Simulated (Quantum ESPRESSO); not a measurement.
The system is TiPbO3.

```
Pb Ti O
1.0
     3.96905    0.00000    0.00000
     0.00000    3.96905    0.00000
     0.00000    0.00000    3.96905
Pb Ti O
1 1 3
Direct
  0.00000 0.00000 0.00000
  0.50000 0.50000 0.50000
  0.00000 0.50000 0.50000
  0.50000 0.50000 0.00000
  0.50000 0.00000 0.50000
```

Measurements of this composition are mostly on another form, of space group No. 99.

```yaml
Program: Quantum ESPRESSO 7.5
Task: phonons
Functional: PBE
Potentials_or_basis: PseudoDojo 0.4.1 SR PBE standard
Cutoff: 1143 eV
Density_cutoff: 4572 eV
k_mesh: 6 × 6 × 6, shifted
Occupations: fermi-dirac, width 0.05 eV
Spin: no spin polarisation
Mixing_beta: 0.5
Most_SCF_iterations: 120
SCF_threshold: 1e-09 Ry
```

The first run showed a gap, so the response started from a second, tighter run with fixed occupations.

**Question.** Which infrared line is the strongest?

**Answer.** The T1u mode at 460 cm⁻¹, with 20.6 (D/Å)²/amu summed over its components.

Optical modes at Γ, degenerate ones joined, polar ones without the macroscopic field:
| cm⁻¹ | components | symmetry | active in | IR intensity, summed ((D/Å)²/amu) |
| --- | --- | --- | --- | --- |
| 187i | 3 | T1u | IR | 266.88 |
| 85 | 3 | T1u | IR | 1.73 |
| 229 | 3 | T2u | silent | 0.00 |
| 460 | 3 | T1u | IR | 20.61 |

Zone-centre frequencies without and with the macroscopic field along z (cm⁻¹):
```
                                  optical modes in rising order
       without  187i 187i 187i 85 85 85 229 229 229 460 460 460
with the field   187i 187i 83 85 85 229 229 229 417 460 460 629
```

Born effective charge tensors (e):
atom 1, Pb
```
3.83 0.00 0.00
0.00 3.83 0.00
0.00 0.00 3.83
```
atom 2, Ti
```
7.22 0.00 0.00
0.00 7.22 0.00
0.00 0.00 7.22
```
atom 3, O
```
-5.94  0.00  0.00
 0.00 -2.55  0.00
 0.00  0.00 -2.55
```
atom 4, O
```
-2.55  0.00  0.00
 0.00 -2.55  0.00
 0.00  0.00 -5.94
```
atom 5, O
```
-2.55  0.00  0.00
 0.00 -5.94  0.00
 0.00  0.00 -2.55
```

Electronic dielectric tensor:
```
8.36 0.00 0.00
0.00 8.36 0.00
0.00 0.00 8.36
```

Caveat: some modes are imaginary.

The PBE phonon run behind this took 21 min of wall time on one thread of AMD EPYC 7R43 (Zen 3). The host was shared with other jobs.
